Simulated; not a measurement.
**CsH: one input, then a changed one**

The cell is COD entry 9008622, as deposited and not checked against the literature; nothing was relaxed. The listed cell was then made from it by scaling, straining or moving an atom.

First run: DFT, PBE, all-electron PAW with datasets made for the crystal, scalar-relativistic.

Command: `dft run input.yaml --threads 1 --pin off --max-ram 2048MiB --backend cpu --events-out ev --progress --plain --runs-dir out` The run took 6.5 s on 1 thread of Arm Neoverse V1, with other jobs on the host, peak memory 0.41 GiB.

```yaml
crystal:
  lattice:
    - [0.0, 3.1721785624, 3.21988]
    - [3.1721785624, 0.0, 3.21988]
    - [3.1721785624, 3.1721785624, 0.0]
  atoms:
    - { symbol: Cs, position: [0.0, 0.0, 0.0] }
    - { symbol: H, position: [0.5, 0.5, 0.5] }
kpoints:
  mp_grid: { grid: [8, 8, 8] }
scf:
  occupations: { method: fermi_dirac, width: 0.03 }
hamiltonian:
  xc: pbe
  pseudopotentials: { kind: all_electron, datasets: crystal }
output:
  forces: true
  stress: true
  eigenvalues: true
  efg: { contact_densities: true }
```

Result: converged; pressure 0.27 GPa; gap on the k mesh 2.33 eV; 7 SCF iterations.

Spin–orbit coupling is left out, though it moves levels of the heavy atoms by tenths of an eV or more.

The input is then changed:

```diff
@@ -12,5 +12,5 @@
   occupations: { method: fermi_dirac, width: 0.03 }
 hamiltonian:
-  xc: pbe
+  xc: lda
   pseudopotentials: { kind: all_electron, datasets: crystal }
 output:
```

Question: Predict the outcome of the changed run.

Answer: It converged; pressure -1.25 GPa; gap on the k mesh 1.95 eV; 8 SCF iterations.
